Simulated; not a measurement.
Crystal: EuZn2Sb2.

```
CELL_PARAMETERS angstrom
4.51087 0.00000 0.00000
-2.25543 3.90652 0.00000
0.00000 0.00000 7.52255
ATOMIC_POSITIONS crystal
Eu 0.00000 0.00000 0.00000
Sb 0.33333 0.66667 0.26743
Sb 0.66667 0.33333 0.73257
Zn 0.33333 0.66667 0.63850
Zn 0.66667 0.33333 0.36150
```

The cell is a database's computed one.

Base run:

| Quantity | Value |
| --- | --- |
| Program | unnamed code |
| Functional | PBE |
| Potentials or basis | built-in PAW |
| Cutoff | 420 eV (not typed: the program's choice for these potentials) |
| k mesh | 6 × 6 × 3 |
| Occupations | fermi-dirac, width 0.05 eV |
| Spin | collinear spin, ferromagnetic start |
| Starting moments | [3.5, 0.0, 0.0, 0.0, 0.0] μB |
| Fixed moment | 3.5 μB |

Its results: pressure 2.0 GPa; site moments Eu +6.09; Sb -0.27; Zn -0.20 μB; largest force 0.180 eV/Å.

After a change of settings the same cell gave: pressure 0.8 GPa; site moments Eu +6.84; Sb -0.02; Zn +0.00 μB; largest force 0.158 eV/Å. Which change was it?
A. fixed moment from 3.5 μB to 7 μB; moments at the start from [3.5, 0.0, 0.0, 0.0, 0.0] to [7.0, 0.0, 0.0, 0.0, 0.0]
B. fixed moment from 3.5 μB to 10.5 μB; moments at the start from [3.5, 0.0, 0.0, 0.0, 0.0] to [10.5, 0.0, 0.0, 0.0, 0.0]
C. fixed moment from 3.5 μB to 14 μB; moments at the start from [3.5, 0.0, 0.0, 0.0, 0.0] to [14.0, 0.0, 0.0, 0.0, 0.0]

A.

Caveats: the total moment is fixed, so each spin has its own Fermi level; a cell with one magnetic atom can't hold antiferromagnetic order, which such compounds often take; the thresholds are loose for stress.

Timing: 7 timed runs behind this (PBE single point; inputs of 5 atoms) took 11 to 27 s of wall time each (median 16 s), on 2 threads of Arm Neoverse V2. Launch command: `dft run input.yaml --threads 2 --pin off --max-ram 5632MiB --backend cpu --events-out ev --progress --plain --runs-dir out`. The hosts were shared, so the times are rough. The program was a development build.
